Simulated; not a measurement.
Starting structure, 1 BMe3 a cell, inverted, over a top P site (InP, Fm-3m (No. 225), (1 0 0) face):

```
CELL_PARAMETERS angstrom
7.73375 0.00000 0.00000
0.00000 7.73375 0.00000
0.00000 0.00000 27.35448
ATOMIC_POSITIONS crystal
In 0.25000 0.25000 0.29246
In 0.25000 0.75000 0.29246
In 0.75000 0.25000 0.29246
In 0.75000 0.75000 0.29246
P 0.50000 0.50000 0.29246
P 0.50000 0.00000 0.29246
P 0.00000 0.50000 0.29246
P 0.00000 0.00000 0.29246
In 0.50000 0.50000 0.39344
In 0.50000 0.00000 0.39344
In 0.00000 0.50000 0.39344
In 0.00000 0.00000 0.39344
P 0.75000 0.75000 0.39190
P 0.75000 0.25000 0.39190
P 0.25000 0.75000 0.39190
P 0.25000 0.25000 0.39190
In 0.75000 0.75000 0.49054
In 0.75000 0.25000 0.49054
In 0.25000 0.75000 0.49054
In 0.25000 0.25000 0.49054
P 0.00000 0.00000 0.49482
P 0.00000 0.50000 0.49482
P 0.50000 0.00000 0.49482
P 0.50000 0.50000 0.49482
C 0.05422 0.89359 0.59955
B 0.15357 0.97298 0.64531
C 0.31232 0.09987 0.63642
C 0.09582 0.92683 0.69966
H 0.14607 0.81725 0.57707
H 0.00000 0.00000 0.57707
H 0.94734 0.80815 0.61172
H 0.41419 0.03147 0.61540
H 0.36679 0.14341 0.67188
H 0.26803 0.21432 0.61540
H 0.20510 0.86441 0.71913
H 0.05901 0.04719 0.71913
H 0.98376 0.83726 0.69941
```

The calculation used DFT PBE+D3(BJ), scalar-relativistic, plane waves, PAW. Cutoff 420 eV; k points 3×3×1 on the computed 37-atom cell (Γ-centred); Gaussian smearing, width 0.10 eV; no spin polarisation. The cell repeats along c with a dipole correction in the vacuum.

Atoms 1, 2, 3, 4, 5, 6, 7, 8 (counted from 1) are held. The cell is fixed. Force threshold 0.04 eV/Å.

Q: Where does it end?

A: The energy falls by 0.506 eV in 40 steps, to:

```xyz
37
Lattice="7.7337 0.0000 0.0000 0.0000 7.7337 0.0000 0.0000 0.0000 27.3545" Properties=species:S:1:pos:R:3 pbc="T T T"
In    1.9334    1.9334    8.0000
In    1.9334    5.8003    8.0000
In    5.8003    1.9334    8.0000
In    5.8003    5.8003    8.0000
P     3.8669    3.8669    8.0000
P     3.8669    0.0000    8.0000
P     0.0000    3.8669    8.0000
P     0.0000    0.0000    8.0000
In    3.8692    3.8664   10.7653
In    3.8706    0.0000   10.7582
In    0.0025    3.8668   10.7690
In    0.0010   -0.0003   10.7601
P     5.8041    5.7950   10.7235
P     5.8046    1.9381   10.7230
P     1.9339    5.7970   10.7150
P     1.9337    1.9362   10.7165
In    5.8051    5.7988   13.4198
In    5.8053    1.9353   13.4191
In    1.9391    5.7979   13.4128
In    1.9387    1.9367   13.4154
P     0.0045    0.0001   13.5224
P     0.0069    3.8679   13.5527
P     3.8702   -0.0007   13.5160
P     3.8688    3.8664   13.5400
C     1.8264   -1.4570   16.9866
B     1.3907   -0.1010   17.6530
C     1.7626    1.2756   16.9909
C     0.5215   -0.1235   18.9622
H     2.7282   -1.3909   16.3605
H     0.9903   -1.7399   16.3154
H     1.9292   -2.2990   17.6862
H     2.6792    1.2566   16.3833
H     1.8014    2.1245   17.6884
H     0.9277    1.5021   16.2972
H     1.2389   -0.0852   19.8045
H    -0.1312    0.7516   19.0882
H    -0.0632   -1.0430   19.1055
```

The end is the local minimum or symmetric point that this start leads to. The slab is only 5.5 Å thick, so the energy isn't converged with thickness.

The reference crystal is the rock-salt form of InP, which isn't its usual structure.

Cost: 1 run of about 75 core-minutes, on Intel Xeon Platinum 8488C (Sapphire Rapids) (shared hosts).